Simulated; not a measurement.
Here is a calculation.

input.yaml

```yaml
crystal:
  lattice:
    - [2.34465, -1.7134, 0.0]
    - [2.34465, 1.7134, 0.0]
    - [-0.8605543552, 0.0, 5.0594363927]
  atoms:
    - { symbol: Cu, position: [0.4968, 0.0032, 0.5] }
    - { symbol: Cu, position: [0.0032, 0.4968, 0.0] }
    - { symbol: O, position: [0.4056, 0.5714, 0.7537] }
    - { symbol: O, position: [0.5714, 0.4056, 0.2537] }
hamiltonian:
  xc: pbe
  pseudopotentials: { kind: paw, level: accurate }
kpoints:
  mp_grid: { grid: [10, 10, 5] }
  band_path:
    path:
      - [[0.0, 0.0, 0.0], [-0.5, -0.5, 0.0], [-0.5249462874, -0.5249462874, 0.3256415493], [-0.5, -0.5, 0.5], [-0.6336780905, -0.3663219095, 0.5]]
      - [[-0.3663219095, 0.3663219095, 0.5], [0.0, 0.0, 0.5], [-0.4750537126, -0.4750537126, 0.6743584507]]
      - [[-0.5, -0.5, 0.0], [-0.6126314136, -0.3873685864, 0.0]]
      - [[-0.3873685864, 0.3873685864, 0.0], [0.0, 0.0, 0.0], [-0.5, 0.0, 0.0]]
      - [[-0.5, 0.0, 0.5], [0.0, 0.0, 0.0]]
    npoints: 14
scf:
  occupations: { method: fermi_dirac, width: 0.05 }
  n_extra_bands: 10
output:
  forces: true
  stress: true
  eigenvalues: true
  fatbands: false
  write_density: true
  write_potential: true
  elf: true
  volumetric_format: npy
```

Potentials or basis: built-in PAW earlier set.

Command:

```sh
$ dft run input.yaml --threads 2 --pin off --max-ram 5632MiB --backend cpu --events-out ev --progress --plain --runs-dir out
```

**Question.** Predict the largest force.

**Answer.** 0.760 eV/Å.

**Question.** Predict the pressure.

**Answer.** 5.7 GPa.

**Question.** Estimate the band gap on the k mesh.

**Answer.** None (metal or under the smearing width).

Stress tensor (GPa, compression positive):
```
 5.47  0.00 -1.76
 0.00  6.63  0.00
-1.76  0.00  4.92
```

Caveat: the run has no spin polarisation; semilocal functionals often make such compounds metallic where correlation or magnetic order opens a gap, which also shifts bond lengths. With open d or f shells a metallic result of PBE can be an artefact of self-interaction; +U or a hybrid may open a gap.

Time and hardware: the PBE band structure behind this (4 atoms in its input) took 35 s (wall time) on 2 threads of Intel Xeon 6975P-C (Granite Rapids), with a peak memory of 0.99 GiB. The host was shared, and the program was a development build.
